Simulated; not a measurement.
**GaN: equation of state with LDA**

Crystal: GaN.

```xyz
8
Lattice="3.2115 0.0000 0.0000 -1.6058 2.7813 0.0000 0.0000 0.0000 10.3568" Properties=species:S:1:pos:R:3 pbc="T T T"
Ga    0.0000    0.0000    8.1391
Ga    1.6058    0.9271    0.3868
Ga    0.0000    1.8542    5.5652
Ga    0.0000    0.0000    2.9607
N     0.0000    0.0000    0.9636
N     1.6058    0.9271    3.5601
N     0.0000    0.0000    6.1420
N     0.0000    1.8542    8.7385
```

The cell is a database's computed one.

```json
{
  "Program": "unnamed code",
  "Task": "equation of state",
  "Functional": "LDA",
  "Potentials or basis": "built-in PAW",
  "Cutoff": "420 eV",
  "Density cutoff": "1680 eV",
  "k mesh": "10 × 10 × 3",
  "Occupations": "fermi-dirac, width 0.05 eV",
  "Spin": "no spin polarisation"
}
```

```
Equilibrium volume                        : 10.85 Å³/atom (rough: see the caveat)
Bulk modulus at fixed shape and positions : 200 GPa (rough)
```

Energy against volume, from the lowest point:
```tsv
volume (Å³/atom)	energy (meV/atom)
10.870	0.00
11.101	3.54
11.332	12.48
11.564	26.24
11.795	44.32
12.026	66.18
12.257	91.46
```

All runs of the series together: 24 s on 4 threads of Arm Neoverse V1 (shared host).

Caveat: the minimum lies near or beyond the end of the volumes run; the cell was scaled at fixed shape and fractional positions, which overstates the stiffness of a crystal with free parameters, most of all of layers and chains.
